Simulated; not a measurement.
This script for a check of PAW against all-electron LAPW of Hf, space group P6_3/mmc with the program, Python API holds a mistake.

Contents of `hf.extxyz`:
```text
2
Lattice="3.1967 0.0 0.0 -1.59835 2.76842341 0.0 0.0 0.0 5.0578" Properties=species:S:1:pos:R:3 pbc="T T T"
Hf   -0.00000000    1.84561561    1.26445000
Hf    1.59835000    0.92280780    3.79335000
```

`paw_lapw_hf.py`
```python
import dft as az
import numpy as np


def count_gap(report):
    # lowest empty less highest filled band, counting bands; zero where they overlap
    return max(report.get('gap_by_band_count_ev') or 0.0, 0.0)


def main() -> None:
    xtal = az.Crystal.from_extxyz('hf.extxyz')

    calculation = (
        xtal.calculation()
        .functional('pbe')
        .occupations('Methfessel-Paxton', width=0.15)
        .kpoints(length=26)
        .stress()
        .forces()
        .band_table()
    )
    variants = {
        'PAW': calculation.pseudopotentials('paw'),
        'LAPW': calculation.pseudopotentials('all_electron', lapw=True),
    }
    rows = []
    for label, variant in variants.items():
        data = variant.run(threads=1, backend='cpu').report
        levels = np.array(data['eigenvalues_ev'][0]) - data.fermi_energy_ev
        print(label, 'levels at the first k-point near E_F:', np.round(levels[np.abs(levels) < 5], 3))
        rows.append((label, data['n_electrons'], np.trace(data['stress_gpa']) / 3, count_gap(data)))
    print('     treatment  electrons in bands           P GPa  gap by band count eV')
    for row in rows:
        print(f'{str(row[0]):>14s}  {row[1]:18.1f}  {row[2]:14.3f}  {row[3]:20.3f}')


if __name__ == '__main__':
    main()
```

`python paw_lapw_hf.py` gives:
```text
DeckWarning: basis.ecutwfc = 420 eV, auto-derived from the records' recommended cutoffs: set by Hf (normal level)
Traceback (most recent call last):
  File "paw_lapw_hf.py", line 38, in <module>
    main()
    ~~~~^^
  File "paw_lapw_hf.py", line 29, in main
    levels = np.array(data['eigenvalues_ev'][0]) - data.fermi_energy_ev
                                                   ^^^^^^^^^^^^^^^^^^^^
AttributeError: 'dict' object has no attribute 'fermi_energy_ev'
```
(Warnings from the package without file and line.)

What is wrong, and how is it mended?

The fault: the report is a dict and is read by key. Mended:

```diff
--- before
+++ after
@@ -28,3 +28,3 @@
         data = variant.run(threads=1, backend='cpu').report
-        levels = np.array(data['eigenvalues_ev'][0]) - data.fermi_energy_ev
+        levels = np.array(data['eigenvalues_ev'][0]) - data['fermi_energy_ev']
         print(label, 'levels at the first k-point near E_F:', np.round(levels[np.abs(levels) < 5], 3))
```

With that change:

```console
$ python paw_lapw_hf.py
DeckWarning: basis.ecutwfc = 420 eV, auto-derived from the records' recommended cutoffs: set by Hf (normal level)
PAW levels at the first k-point near E_F: [-3.746  0.591  1.14   1.14   1.412  1.962  1.962  2.593  2.593]
LAPW levels at the first k-point near E_F: [-3.746  0.59   1.138  1.138  1.412  1.961  1.961  2.593  2.593]
     treatment  electrons in bands           P GPa  gap by band count eV
           PAW                52.0           0.596                 0.000
          LAPW                72.0           0.612                 0.000
```
(Warnings from the package without file and line.)

Caveats:
- The computed bands are complete only to about 2.3 eV above the Fermi level.
- The mesh is modest for a metal, so energies can be off by several to tens of meV an atom and pressures by half a GPa or more; differences at equal mesh fare better.
- A gap by band count of zero or less means overlapping bands, a metal.
- Gaps and levels are Kohn-Sham values on a finite set of k-points, without spin-orbit coupling.
- Pressure is positive in compression; the treatments may keep other shells as core, so totals and counts of electrons can differ.
- Run time: 19 s on 1 thread of Arm Neoverse V2 (shared host), peak memory 0.44 GiB.
